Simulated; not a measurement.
NiO2:

```xyz
3
Lattice="2.9323 0.0000 0.0000 -1.4661 2.5394 0.0000 0.0000 0.0000 4.8385" Properties=species:S:1:pos:R:3 pbc="T T T"
Ni    0.0000    0.0000    2.4193
O     0.0000    1.6929    1.4223
O     1.4661    0.8465    3.4162
```

The cell comes from a database or a generator and needn't be the stable form of this composition.

The cell isn't the ideal one: volume scaled by 1.15.

| Item | Value |
| --- | --- |
| Program | unnamed code |
| Task | relaxation of cell and atoms |
| Functional | revPBE |
| Dispersion | D4 |
| Potentials or basis | built-in PAW |
| Cutoff | 420 eV (not typed: the program's choice for these potentials) |
| k mesh | 11 × 11 × 6 |
| Occupations | fermi-dirac, width 0.1 eV |
| Spin | collinear spin, ferromagnetic start |
| Starting moments | [1.0, 0.0, 0.0] μB |
| Hubbard terms | Ni d U = 3 eV |

At the start: volume 12.01 Å³/atom.

Problem. Where does the relaxation end?

Solution. It ends after 13 steps and the volume is 9.79 Å³/atom (-18.5 %); space group P-3m1 (No. 164, to 0.05 Å); moment 0.00 μB per cell.

Step by step:
```
step  energy change (eV)  largest force (eV/Å)  volume (Å³)
   1              0.0000                1.3433        36.03
   2             -0.2314                0.8831        32.68
   3             -0.3214                0.1390        29.78
   4             -0.3238                0.0147        30.12
   5             -0.3256                0.0183        29.86
   6             -0.3258                0.0028        29.83
   7             -0.3146                0.0053        29.83
   8             -0.3178                0.0017        29.38
   9             -0.3176                0.0002        29.42
  10             -0.3158                0.0001        29.42
  11             -0.3162                0.0003        29.36
  12             -0.3158                0.0003        29.36
  13             -0.3158                0.0003        29.36
```

Final structure:
```yaml
crystal:
  lattice:
    - [2.82012, 0.00000, 0.00000]
    - [-1.41006, 2.44230, 0.00000]
    - [0.00000, 0.00000, 4.26263]
  atoms:
    - { symbol: Ni, position: [0.00000, 0.00000, 0.50000] }
    - { symbol: O, position: [0.33333, 0.66667, 0.27802] }
    - { symbol: O, position: [0.66667, 0.33333, 0.72198] }
```

Caveat: the magnetic or orbital state may not be the lowest; the plane-wave basis is chosen anew once the cell has moved, so the energies of steps on either side of that aren't comparable; the pressure holds a Pulay correction of +0.8 GPa for the finite cutoff; the PAW data sets come from PBE, with cores solved anew for the run's functional, which leaves a small shift of forces and pressure; the starting moments weren't kept.

The revPBE+D4+U cell relaxation behind this (3 atoms in its input) needed 69 s of wall time on 2 threads of Arm Neoverse V2, with a peak memory of 0.41 GiB. Command: `dft run input.yaml --threads 2 --pin off --max-ram 5120MiB --backend cpu --events-out ev --progress --plain --runs-dir out`. The host was shared, and the program was a development build.
